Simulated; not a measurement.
Runs of the program on SiRu. It takes space group Pm-3m (No. 221, cubic). The conventional cell has a = 2.916 Å, b = 2.916 Å, c = 2.916 Å, α = 90.00°, β = 90.00°, γ = 90.00°. Ru (site symmetry m-3m) is surrounded by 8 Si at 2.53 Å. Si (site symmetry m-3m) has 8 Ru at 2.53 Å as nearest neighbours. The cell comes from a database or a generator and needn't be the stable form of this composition.

| task | level | potentials or basis | spin | cell | k mesh | cutoff (eV) | smearing | pressure (GPa) | relaxed volume (Å³/atom) |
| --- | --- | --- | --- | --- | --- | --- | --- | --- | --- |
| single point | PBE+D4 | all-electron LAPW, relativistic spinors | SOC, no magnetisation | atoms moved at random, drawn with an rms of 0.02 Å | 7 × 7 × 7 | 255 | gaussian 0.05 eV | 0.0 | - |
| relaxation of cell and atoms | PBE | all-electron LAPW, scalar-relativistic | off | relaxed | 9 × 9 × 9 | - | fermi-dirac 0.05 eV | 0.0 | 12.67 |
| relaxation of cell and atoms | PBE+D3(BJ) | all-electron LAPW, scalar-relativistic | off | relaxed | 9 × 9 × 9 | - | fermi-dirac 0.05 eV | 0.0 | (a) |
| relaxation of cell and atoms | PBE+D4 | all-electron LAPW, scalar-relativistic | off | relaxed | 9 × 9 × 9 | - | fermi-dirac 0.05 eV | 0.0 | 12.35 |

Alike in all rows: basis error allowed 0.001 eV/atom.

Fill in the values left out.

(a) 12.30.

Caveats: the k mesh is thin for a metal, which can move the energy by tens of meV per atom (some runs); pairwise dispersion overbinds metals, which lowers pressure and volume (some runs).

Wall-clock times with 2 atoms in the input: PBE+D3(BJ) cell relaxation, 17 s; PBE cell relaxation, 17 s; PBE+D4 cell relaxation, 18 s; PBE+D4 single point with spin-orbit coupling, 3.7 min. They ran on one thread of Arm Neoverse V2. Launch command: `dft run input.yaml --threads 1 --pin off --max-ram 3072MiB --backend cpu --events-out ev --progress --plain --runs-dir out`. This isn't a like-for-like benchmark. The hosts were shared with other jobs. The program was a development build.
